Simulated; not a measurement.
The system is CuO (Tenorite).

```
Cu O
1.0
     2.34185   -1.71130    0.00000
     2.34185    1.71130    0.00000
    -0.85003    0.00000    5.05787
Cu O
2 2
Direct
  0.50000 0.00000 0.50000
  0.00000 0.50000 0.00000
  0.41840 0.58160 0.75000
  0.58160 0.41840 0.25000
```

Base run:

```yaml
Program: an electronic-structure code
Functional: PBEsol
Potentials_or_basis: all-electron LAPW, non-relativistic
Cutoff: 406 eV (chosen from the basis error)
Basis_error_allowed: 0.002 eV/atom
k_mesh: 10 × 10 × 5
Occupations: fermi-dirac, width 0.05 eV
Spin: no spin polarisation
```

Its results: pressure -0.5 GPa; largest force 0.239 eV/Å.

Q: The run is repeated on the same cell with these changes: potentials or basis from all-electron LAPW, non-relativistic to all-electron PAW datasets made for the crystal. What comes out?

A: Pressure -2.7 GPa; largest force 0.358 eV/Å.

Caveats: the run has no spin polarisation.

The runs don't all hold the same shells in valence.

Cost: of two timed runs behind this (PBEsol band structure; inputs of 4 atoms), the shorter needed 24 s of wall time and the longer 42 s, on 2 threads of Arm Neoverse V2. The hosts were shared, and the program was a development build.
